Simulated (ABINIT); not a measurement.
# HgI2 (Cmc2_1) in ABINIT: single point with PBEsol

Aim: the single point of HgI2 with PBEsol.

Everything below comes from runs of ABINIT 10.8.3 (patched build). Logs are shortened: lines on timing, memory, paths and dates and some standing lists are left out, and cuts for length are marked. The log counts tension as positive stress, the text compression.

### Step 1. The undisturbed crystal

The structure is orthorhombic, space group Cmc2_1 (No. 36). Conventional cell: a = 4.734 Å, b = 7.408 Å, c = 13.943 Å, α = 90.00°, β = 90.00°, γ = 90.00°. Hg (site symmetry m) is surrounded by 2 I at 2.63 Å. I (site symmetry m) has 1 Hg at 2.63 Å as nearest neighbours. Around I (site symmetry m) lie 1 Hg at 2.63 Å.

### Step 2. Single point, PBEsol (atoms moved at random, drawn with an rms of 0.05 Å)

Input file run.abi:

```
# Pseudopotentials
pp_dirpath "./"
pseudos "Hg.GGA_PBE-JTH.xml, I.GGA_PBE-JTH.xml"

# Structure
acell 4.3957330973 4.3957330973 13.943 Angstrom
rprim
     0.5384312349    -0.8426694519     0.0000000000
     0.5384312349     0.8426694519     0.0000000000
     0.0000000000     0.0000000000     1.0000000000
ntypat 2
znucl 80 53
natom 6
typat 1 1 2 2 2 2
xred
     0.3306950000     0.6513440000     0.5008310000
     0.6674640000     0.3375220000     0.0041600000
     0.5942580000     0.4173920000     0.3712990000
     0.4127640000     0.6003540000     0.8718310000
     0.0748880000     0.9129360000     0.6368000000
     0.9110470000     0.0963070000     0.1382350000
chkprim 0
chksymtnons 0
tolsym 1.0e-6

# Plane-wave basis
ecut 19.0
pawecutdg 38.0
pawxcdev 0

# k points
kptopt 1
ngkpt 7 7 2
nshiftk 1
shiftk 0.0 0.0 0.0

# Exchange and correlation
ixc -116133

# Bands and occupations
nband 32
occopt 3
tsmear 0.05 eV

# SCF cycle
nstep 100
tolvrs 1.0e-9

# Output
iomode 3
prtwf 0
prteig 0
prtebands 0
enunit 2
prtden 1
prtvha 1
prtvclmb 1
prtpot 1
```

Potentials or basis: JTH PAW PBE v2.0.

On the command line:

```console
> mpirun --bind-to none -np 4 abinit run.abi > log 2>&1
```

run.abo:

```text
.Version 10.8.3 of ABINIT
 Symmetries : space group P1 (#  1); Bravais aP (primitive triclinic)
================================================================================
 Values of the parameters that define the memory need of the present run
     intxc =       0    ionmov =       0      iscf =      17    lmnmax =      18
     lnmax =       6     mgfft =     108  mpssoang =       3    mqgrid =    7312
     natom =       6  nloc_mem =       2    nspden =       1   nspinor =       1
    nsppol =       1      nsym =       1    n1xccc =       1    ntypat =       2
    occopt =       3   xclevel =       2
       mpw =        6556          nfft =      139968          nkpt =          50
Pmy_natom=         2
 PAW method is used; the additional fine FFT grid is defined by:
   mgfftf=       150    nfftf =    345600
================================================================================
================================================================================

--------------------------------------------------------------------------------
------------- Echo of variables that govern the present computation ------------
--------------------------------------------------------------------------------
 -outvars: echo values of preprocessed input variables --------
            acell      8.3067316765E+00  8.3067316765E+00  2.6348451374E+01 Bohr
              amu      2.00590000E+02  1.26904470E+02
          chkprim           0
      chksymtnons           0
             ecut      1.90000000E+01 Hartree
           enunit           2
              ixc     -116133
         kptrlatt        7    0    0      0    7    0      0    0    2
          kptrlen      5.26969027E+01
            natom           6
            nband          32
            ngfft          36      36     108
          ngfftdg          48      48     150
             nkpt          50
            nstep         100
             nsym           1
           ntypat           2
           occopt           3
        pawecutdg      3.80000000E+01 Hartree
         pawxcdev           0
        prtebands           0
           prteig           0
           prtpot           1
         prtvclmb           1
           prtvha           1
            prtwf           0
            rprim      5.3843123490E-01 -8.4266945190E-01  0.0000000000E+00
                       5.3843123490E-01  8.4266945190E-01  0.0000000000E+00
                       0.0000000000E+00  0.0000000000E+00  1.0000000000E+00
          spgroup           1
           tolsym      1.00000000E-06
           tolvrs      1.00000000E-09
           tsmear      1.83746611E-03 Hartree
            typat      1  1  2  2  2  2
           useylm           1
           xangst      2.3242899051E+00  1.1877319933E+00  6.9830866330E+00
                       2.3786008647E+00 -1.2221546592E+00  5.8002880000E-02
                       2.3943732199E+00 -6.5513819386E-01  5.1770219570E+00
                       2.3978476823E+00  6.9486149846E-01  1.2155939633E+01
                       2.3379818431E+00  3.1042554990E+00  8.8789024000E+00
                       2.3842054471E+00 -3.0179191708E+00  1.9274106050E+00
            xcart      4.3922713578E+00  2.2444881783E+00  1.3196121250E+01
                       4.4949041971E+00 -2.3095375895E+00  1.0960955771E-01
                       4.5247096288E+00 -1.2380317610E+00  9.7831536465E+00
                       4.5312754111E+00  1.3130979275E+00  2.2971396709E+01
                       4.4181453708E+00  5.8661927180E+00  1.6778693835E+01
                       4.5054953229E+00 -5.7030407030E+00  3.6422781756E+00
             xred      3.3069500000E-01  6.5134400000E-01  5.0083100000E-01
                       6.6746400000E-01  3.3752200000E-01  4.1600000000E-03
                       5.9425800000E-01  4.1739200000E-01  3.7129900000E-01
                       4.1276400000E-01  6.0035400000E-01  8.7183100000E-01
                       7.4888000000E-02  9.1293600000E-01  6.3680000000E-01
                       9.1104700000E-01  9.6307000000E-02  1.3823500000E-01
            znucl       80.00000   53.00000

================================================================================

 chkinp: Checking input parameters for consistency.

================================================================================
== DATASET  1 ==================================================================

--- !DatasetInfo
iteration_state: {dtset: 1, }
dimensions: {natom: 6, nkpt: 50, mband: 32, nsppol: 1, nspinor: 1, nspden: 1, mpw: 6556, }
cutoff_energies: {ecut:  19.0, pawecutdg:  38.0, }
electrons: {nelect:   5.20000000E+01, charge:   0.00000000E+00, occopt:   3.00000000E+00, tsmear:   1.83746611E-03, }
meta: {optdriver: 0, ionmov: 0, optcell: 0, iscf: 17, paral_kgb: 0, }
...

 Real(R)+Recip(G) space primitive vectors, cartesian coordinates (Bohr,Bohr^-1):
 R(1)=  4.4726038 -6.9998290  0.0000000  G(1)=  0.1117917 -0.0714303  0.0000000
 R(2)=  4.4726038  6.9998290  0.0000000  G(2)=  0.1117917  0.0714303  0.0000000
 R(3)=  0.0000000  0.0000000 26.3484514  G(3)=  0.0000000  0.0000000  0.0379529
 Unit cell volume ucvol=  1.6498063E+03 bohr^3
 Angles (23,13,12)=  9.00000000E+01  9.00000000E+01  1.14846180E+02 degrees

 Coarse grid specifications (used for wave-functions):

 getcut: wavevector=  0.0000  0.0000  0.0000  ngfft=  36  36 108
         ecut(hartree)=     19.000   => boxcut(ratio)=   2.08894

[... 108 lines left out ...]
    3        2.30022          3.97608455
    4        2.30022          3.95795337
    5        2.30022          3.95436598
    6        2.30022          3.96990028

================================================================================

 ----iterations are completed or convergence reached----

 Mean square residual over all n,k,spin=   17.302E-11; max=  24.195E-08
 reduced coordinates (array xred) for    6 atoms
       0.330695000000      0.651344000000      0.500831000000
       0.667464000000      0.337522000000      0.004160000000
       0.594258000000      0.417392000000      0.371299000000
       0.412764000000      0.600354000000      0.871831000000
       0.074888000000      0.912936000000      0.636800000000
       0.911047000000      0.096307000000      0.138235000000
 rms dE/dt=  1.3753E-01; max dE/dt=  2.3236E-01; dE/dt below (all hartree)
    1       0.090649253631     -0.088624220584     -0.379340800895
    2       0.054218663283     -0.054570551957      0.225257618681
    3      -0.069731004045      0.069935208773      0.232361957295
    4       0.002810784011     -0.001544927181     -0.050747187953
    5      -0.027584283152      0.024841985464      0.146137004850
    6      -0.050248350727      0.049075014934     -0.172763084833

 cartesian coordinates (angstrom) at end:
    1      2.32428990507237     1.18773199328602     6.98308663300000
    2      2.37860086466939    -1.22215465923417     0.05800288000000
    3      2.39437321986853    -0.65513819386471     5.17702195700000
    4      2.39784768226834     0.69486149846257    12.15593963300000
    5      2.33798184307162     3.10425549903279     8.87890240000000
    6      2.38420544706909    -3.01791917083744     1.92741060500000

 cartesian forces (hartree/bohr) at end:
    1     -0.00024077372727     0.01279362547408     0.01440280923432
    2      0.00002494640251     0.00775891257717    -0.00854345090845
    3     -0.00003722022651    -0.00998833717933    -0.00881308112367
    4     -0.00015590412426     0.00029919437434     0.00193173044932
    5      0.00029217429972    -0.00375676039068    -0.00554059458459
    6      0.00011677737580    -0.00710663485558     0.00656258693307
 frms,max,avg= 6.7664776E-03 1.4402809E-02   1.439E-05  1.194E-05 -5.728E-06 h/b

 cartesian forces (eV/Angstrom) at end:
    1     -0.01238108285851     0.65787467284105     0.74062222879787
    2      0.00128279559406     0.39897932635667    -0.43932190939268
    3     -0.00191394100026    -0.51362094875997    -0.45318685252279
    4     -0.00801691240274     0.01538519331651     0.09933357357815
    5      0.01502420656536    -0.19318038643314    -0.28490882878120
    6      0.00600493410211    -0.36543785732112     0.33746178832065
 frms,max,avg= 3.4794627E-01 7.4062223E-01   7.401E-04  6.137E-04 -2.945E-04 e/A
 length scales=  8.306731676485  8.306731676485 26.348451373532 bohr
              =  4.395733097300  4.395733097300 13.943000000000 angstroms
 Fermi (or HOMO) energy (hartree) =  -0.10268   Average Vxc (hartree)=  -0.29975
 Eigenvalues (hartree) for nkpt=  50  k points:
 kpt#   1, nband= 32, wtk=  0.01020, kpt=  0.0000  0.0000  0.0000 (reduced coord)
  -0.58851   -0.58167   -0.56843   -0.55942   -0.38081   -0.37665   -0.36364   -0.36261
  -0.36208   -0.36138   -0.34692   -0.34651   -0.34415   -0.34371   -0.28304   -0.26741
  -0.21680   -0.18754   -0.16038   -0.15465   -0.15145   -0.14764   -0.14732   -0.14447
  -0.14400   -0.14213   -0.06331   -0.02202    0.01026    0.01563    0.05567    0.05774
      occupation numbers for kpt#   1
   2.00000    2.00000    2.00000    2.00000    2.00000    2.00000    2.00000    2.00000
   2.00000    2.00000    2.00000    2.00000    2.00000    2.00000    2.00000    2.00000
   2.00000    2.00000    2.00000    2.00000    2.00000    2.00000    2.00000    2.00000
   2.00000    2.00000    0.00000    0.00000    0.00000    0.00000    0.00000    0.00000
 prteigrs : prtvol=0 or 1, do not print more k-points.

 Fermi (or HOMO) energy (eV) =  -2.79400   Average Vxc (eV)=  -8.15673
 Eigenvalues (   eV  ) for nkpt=  50  k points:
 kpt#   1, nband= 32, wtk=  0.01020, kpt=  0.0000  0.0000  0.0000 (reduced coord)
 -16.01429  -15.82792  -15.46776  -15.22268  -10.36227  -10.24926   -9.89520   -9.86714
  -9.85267   -9.83365   -9.44006   -9.42890   -9.36479   -9.35287   -7.70183   -7.27653
  -5.89936   -5.10330   -4.36415   -4.20830   -4.12114   -4.01758   -4.00889   -3.93118
  -3.91838   -3.86769   -1.72273   -0.59931    0.27924    0.42530    1.51496    1.57129
 prteigrs : prtvol=0 or 1, do not print more k-points.

--- !EnergyTerms
iteration_state     : {dtset: 1, }
comment             : Components of total free energy in Hartree
kinetic             :  3.43846321840340E+01
hartree             :  3.74032642956135E+01
xc                  : -2.31975751446120E+01
Ewald energy        : -9.32454205502721E+01
psp_core            :  1.31774110285409E+01
local_psp           : -9.50608802810972E+01
PAW spherical_terms : -4.72912123219040E+00
internal            : -1.31267689699983E+02
'-kT*entropy'       : -1.89372162401452E-11
total_energy        : -1.31267689700002E+02
total_energy_eV     : -3.57197580604435E+03
...

--- !EnergyTermsDC
iteration_state     : {dtset: 1, }
comment             : '"Double-counting" decomposition of free energy'
band_energy         : -1.64427688417261E+01
Ewald energy        : -9.32454205502721E+01
psp_core            :  1.31774110285409E+01
xc_dc               : -3.77823879631859E+01
PAW spherical_terms :  3.02550217131975E+00
internal            : -1.31267664155324E+02
'-kT*entropy'       : -1.89372162401452E-11
total_energy_dc     : -1.31267664155343E+02
total_energy_dc_eV  : -3.57197511093874E+03
...

--- !EnergyTermsWithPAWCore
iteration_state     : {dtset: 1, }
comment             : 'Components of total free energy, including PAW core contributions'
Total energy        : -6.76889154632175E+04
Total energy DC     : -6.76889154376728E+04
Total energy (eV)   : -1.84190922324117E+06
Total energy DC (eV): -1.84190922254606E+06
...

 Cartesian components of stress tensor (hartree/bohr^3)
  sigma(1 1)=  1.05552682E-05  sigma(3 2)=  2.53036576E-06
  sigma(2 2)= -1.47478229E-05  sigma(3 1)= -4.32106759E-07
  sigma(3 3)= -4.54402886E-06  sigma(2 1)=  1.14676071E-06

-Cartesian components of stress tensor (GPa)         [Pressure=  8.5680E-02 GPa]
- sigma(1 1)=  3.10546711E-01  sigma(3 2)=  7.44459308E-02
- sigma(2 2)= -4.33895931E-01  sigma(3 1)= -1.27130198E-02
- sigma(3 3)= -1.33689945E-01  sigma(2 1)=  3.37388648E-02

== END DATASET(S) ==============================================================
================================================================================

 -outvars: echo values of variables after computation  --------
            acell      8.3067316765E+00  8.3067316765E+00  2.6348451374E+01 Bohr
           etotal     -1.3126766416E+02
            fcart     -2.4077372727E-04  1.2793625474E-02  1.4402809234E-02
                       2.4946402511E-05  7.7589125772E-03 -8.5434509084E-03
                      -3.7220226508E-05 -9.9883371793E-03 -8.8130811237E-03
                      -1.5590412426E-04  2.9919437434E-04  1.9317304493E-03
                       2.9217429972E-04 -3.7567603907E-03 -5.5405945846E-03
                       1.1677737580E-04 -7.1066348556E-03  6.5625869331E-03
            rprim      5.3843123490E-01 -8.4266945190E-01  0.0000000000E+00
                       5.3843123490E-01  8.4266945190E-01  0.0000000000E+00
                       0.0000000000E+00  0.0000000000E+00  1.0000000000E+00
           strten      1.0555268163E-05 -1.4747822921E-05 -4.5440288574E-06
                       2.5303657552E-06 -4.3210675882E-07  1.1467607056E-06
           xangst      2.3242899051E+00  1.1877319933E+00  6.9830866330E+00
                       2.3786008647E+00 -1.2221546592E+00  5.8002880000E-02
                       2.3943732199E+00 -6.5513819386E-01  5.1770219570E+00
                       2.3978476823E+00  6.9486149846E-01  1.2155939633E+01
                       2.3379818431E+00  3.1042554990E+00  8.8789024000E+00
                       2.3842054471E+00 -3.0179191708E+00  1.9274106050E+00
             xred      3.3069500000E-01  6.5134400000E-01  5.0083100000E-01
                       6.6746400000E-01  3.3752200000E-01  4.1600000000E-03
                       5.9425800000E-01  4.1739200000E-01  3.7129900000E-01
                       4.1276400000E-01  6.0035400000E-01  8.7183100000E-01
                       7.4888000000E-02  9.1293600000E-01  6.3680000000E-01
                       9.1104700000E-01  9.6307000000E-02  1.3823500000E-01
 Calculation completed.
```

Run time: 3.7 min. Hardware: 4 MPI ranks of Arm Neoverse V2, shared host; peak memory 1 GiB.

Results:

```
Free energy                                           : -3571.9751 eV
Pressure                                              : 0.1 GPa
Largest force                                         : 0.991 eV/Å
Band gap on the k mesh                                : 1.99 eV, indirect (least direct gap 2.14 eV)
Valence electrons inside the program's atomic spheres : Hg 9.93, 9.94; I 3.98, 3.96, 3.95, 3.97
```

Forces in eV/Å, atoms in the order of the input:
```
Hg  -0.012  0.658  0.741
Hg   0.001  0.399 -0.439
I   -0.002 -0.514 -0.453
I   -0.008  0.015  0.099
I    0.015 -0.193 -0.285
I    0.006 -0.365  0.337
```

Levels at points of the mesh, in eV from the valence-band top:
| k point | band 22 | band 23 | band 24 | band 25 | band 26 | band 27 | band 28 | band 29 | band 30 | band 31 |
| --- | --- | --- | --- | --- | --- | --- | --- | --- | --- | --- |
| (0.00, 0.00, 0.00) | -0.20 | -0.19 | -0.12 | -0.10 | -0.05 | 2.09 | 3.22 | 4.09 | 4.24 | 5.33 |
| (0.00, 0.00, 0.50) | -0.31 | -0.20 | -0.11 | -0.03 | 0.00 | 2.64 | 2.68 | 4.18 | 4.19 | 5.36 |

Caveat: the PAW data sets were made with another functional, which shifts forces and pressure a little; spin-orbit coupling is left out, which moves the levels of the heavy elements; an odd mesh through Γ misses points on the zone boundary, where band edges often lie.
